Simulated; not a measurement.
# CdTe (zincblende): a single-point run

The task is a single-point run on CdTe (zincblende). The structure is shown as the input types it.

Method: Kohn-Sham DFT, with the functional, basis and potentials that each input names.

1 further run of the same task is left out (set aside as unsound or not needed).

**Experimental background.**

**Q: What is the structure, and how large is the cell?**

A: The phase is cubic zinc blende, space group $F\bar{4}3m$, and the compiled cell edge at room temperature is $a = 6.4805 \pm 0.0004$ Å [1]. A static, zero-kelvin cell should be smaller by several thousandths of an ångström, because thermal expansion and zero-point motion both enlarge the measured one; that is well beyond the quoted uncertainty. In a nanocrystalline quantum-dot film on ZMO/CdS, annealed at low temperature, electron microscopy gives a (111) spacing of about $0.369$ nm [13]. This is a little over 1% below the spacing implied by the bulk cell, and is a doubtful guide to the ideal crystal.

**Q: What are the band gap and the nearby optical energies?**

A: The compiled gap is $1.606$ eV at 2 K [3], and the free-exciton binding energy is $10$ meV [6]. An exciton line therefore lies below the gap by that amount. Spin-orbit splitting raises the valence-band top, so a calculation without it should give a gap larger by about $0.3$ eV, other things being equal. Zero-point motion lowers the measured gap further. The $E_1$ transition is put at $3.44$ eV at 77 K and $3.28$ eV at room temperature [5], a fall of $0.16$ eV on warming.

**Q: What are the zone-centre phonons and the dielectric constants?**

A: Compiled room-temperature Raman values are $140$ cm$^{-1}$ for the TO mode and $169$ cm$^{-1}$ for the LO mode [2]. A second compilation has $140$ and $170$ cm$^{-1}$ [5], and infrared reflectivity also gives $140$ cm$^{-1}$ for TO [10]. The static relative permittivity is $10.2$ [4] and the high-frequency constant $7.2$ [7], both at room temperature. With the TO and LO frequencies above, they satisfy the Lyddane–Sachs–Teller relation to within a few per cent. Like the other figures from reference works, these suit a general comparison better than a fine test.

**Q: How stiff is the crystal, and how do its bands respond to shear?**

A: The compiled elastic constants are $C_{11} = 53.3$, $C_{12} = 36.5$ and $C_{44} = 20.4$ GPa [9]. The first two imply a bulk modulus of about $42$ GPa, as also tabulated [8]. For the valence-band shear deformation potential $b$, one paper quotes two earlier experimental results, $-1.05 \pm 0.01$ eV and $1.24$ eV, the second printed without a minus sign [12]. Their magnitudes differ by roughly $0.2$ eV. The same paper describes its own result as close to the first [12].

**Q: What happens under pressure?**

A: In a Bridgman-grown n-type single crystal compressed at room temperature, resistivity, carrier density and mobility change abruptly at about $4$ GPa [11]. The authors assign this to the transition to the rock-salt phase and find it in agreement with X-ray diffraction [11]. An onset seen on compression can lie above the equilibrium pressure that calculated enthalpies give.

Sources

[1] a printed reference work, on crystal structures and unit cells of minerals
[2] a printed reference work, on zone-centre phonons in semiconductors and insulators
[3] a printed reference work, on properties of compound semiconductors and elemental semiconductors
[4] a printed reference work, on semiconductor lattice properties for microwave transistors
[5] a printed reference work, on Raman scattering in narrow gap semiconductors
[6] a printed reference work, on luminescence-related properties of II-VI compound semiconductors
[7] a printed reference work, on mercury cadmium telluride alloy properties for infrared detectors
[8] a printed reference work, on semiconductor families for infrared photodetectors
[9] a printed reference work, on elastic constants of cubic semiconductor crystals
[10] a printed reference work, on infrared lattice optical properties of polar semiconductors
[11] "Hall-effect and resistivity measurements in CdTe and ZnTe at high pressure: Electronic structure of impurities in the zincblende phase and the semi-metallic or metallic character of the high-pressure phases" (2010, arXiv:1009.4304)
[12] "Angle-resolved optically detected magnetic resonance as a tool for strain determination in nanostructures" (2021, arXiv:2106.06451)
[13] "Study on the Aqueous CdTe Quantum Dots Solar Device Deposited by Blade Coating on Magnesium Zinc Oxide Window Layer" (2022, doi:10.3390/nano12091523)

The runs below aren't set against these values.

**1. Starting point**

It takes space group F-43m (No. 216, cubic). Conventional cell: a = 6.557 Å, b = 6.557 Å, c = 6.557 Å, α = 90.00°, β = 90.00°, γ = 90.00°. Cd (site symmetry -43m) is surrounded by 4 Te at 2.84 Å. Te (site symmetry -43m) is surrounded by 4 Cd at 2.84 Å.

Coordinates:

```
CELL_PARAMETERS angstrom
0.00000 3.27872 3.27872
3.27872 0.00000 3.27872
3.27872 3.27872 0.00000
ATOMIC_POSITIONS crystal
Cd 0.00000 0.00000 0.00000
Te 0.25000 0.25000 0.25000
```

**2. The calculation**

File input.yaml:

```yaml
crystal:
  lattice:
    - [0.0, 3.2787246853, 3.2787246853]
    - [3.2787246853, 0.0, 3.2787246853]
    - [3.2787246853, 3.2787246853, 0.0]
  atoms:
    - { symbol: Cd, position: [0.0, 0.0, 0.0] }
    - { symbol: Te, position: [0.25, 0.25, 0.25] }
basis:
  ecutwfc: 500
  ecutrho_ratio: 4
kpoints:
  mp_grid: { grid: [10, 10, 10] }
hamiltonian:
  xc: r2scan
  hubbard: { sites: [{ species: Te, l: p, u_eff: -5.0 }] }
scf:
  occupations: { method: gaussian, width: 0.05 }
  max_iter: 75
output:
  forces: true
  stress: true
```

Run with:

```
$ dft run input.yaml --threads 4 --pin off --max-ram 7168MiB --backend cpu --events-out ev --progress --plain --runs-dir out
```

Q: Will this input give a usable result? If not, why, and what should change?

This run ends as converged. That alone doesn't make the input a sound one.

Look at the input: hamiltonian.hubbard.sites is [{species: Te, l: p, u_eff: -5.0}]. The Hubbard parameter is far from any physical value.

The test: delete hamiltonian.hubbard.sites.

Of two timed runs behind this (inputs of 2 atoms), the shorter took 4.4 s of wall time and the longer 5.5 s, on 4 threads of Arm Neoverse V1. Among them: r2SCAN single point, 4.4 s. The hosts were shared with other jobs. The program was a development build.
